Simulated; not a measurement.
Candidate structures of MgSe

All numbers below come from DFT, PBEsol, all-electron LAPW, scalar-relativistic.

Each cell is taken as listed (from a database or a relaxation; residual pressures are under 0.6 GPa and forces under 0.08 eV/Å), on meshes of about 0.2 Å⁻¹ spacing; energies are extrapolated to zero smearing, with no zero-point or thermal terms. Other structures, the observed one among them, may be missing from this set and lie lower. No run is spin-polarised.

(1) Order the structures by energy per atom, lowest first, and give the differences.
A.
```cif
data_structure
_symmetry_space_group_name_H-M 'P6_3mc'
_symmetry_Int_Tables_number 186
_cell_length_a 4.2215
_cell_length_b 4.2215
_cell_length_c 6.8167
_cell_angle_alpha 90.000
_cell_angle_beta 90.000
_cell_angle_gamma 120.000
_cell_volume 105.20
loop_
_atom_site_label
_atom_site_type_symbol
_atom_site_symmetry_multiplicity
_atom_site_Wyckoff_symbol
_atom_site_fract_x
_atom_site_fract_y
_atom_site_fract_z
_atom_site_occupancy
Mg1 Mg 2 b 0.66667 0.33333 0.49831 1
Se1 Se 2 b 0.66667 0.33333 0.87669 1
```
(MP-relaxed cell mp-1018040; 7×7×4 mesh on the primitive cell, smearing 0.01 eV, P = -0.3 GPa)
B.
```cif
data_structure
_symmetry_space_group_name_H-M 'Fm-3m'
_symmetry_Int_Tables_number 225
_cell_length_a 5.4510
_cell_length_b 5.4510
_cell_length_c 5.4510
_cell_angle_alpha 90.000
_cell_angle_beta 90.000
_cell_angle_gamma 90.000
_cell_volume 161.97
loop_
_atom_site_label
_atom_site_type_symbol
_atom_site_symmetry_multiplicity
_atom_site_Wyckoff_symbol
_atom_site_fract_x
_atom_site_fract_y
_atom_site_fract_z
_atom_site_occupancy
Mg1 Mg 4 a 0.00000 0.00000 0.00000 1
Se1 Se 4 b 0.50000 0.00000 0.00000 1
```
(COD 9008673, reported, may be off; 8×8×8 mesh on the primitive cell, smearing 0.02 eV, P = -0.1 GPa)

## Answers

(1) B (0 meV/atom), A (44 meV/atom).

Of two timed runs behind this (inputs of 2 to 4 atoms), the shorter took 7.4 s of wall time and the longer 80 s, on one thread of Arm Neoverse V1 (where recorded). Launch command of the longer: `dft run input.yaml --threads 1 --pin off --max-ram 6144MiB --backend cpu --events-out ev --progress --plain --runs-dir out`. Some hosts were shared, so the times are rough. The program was a development build.
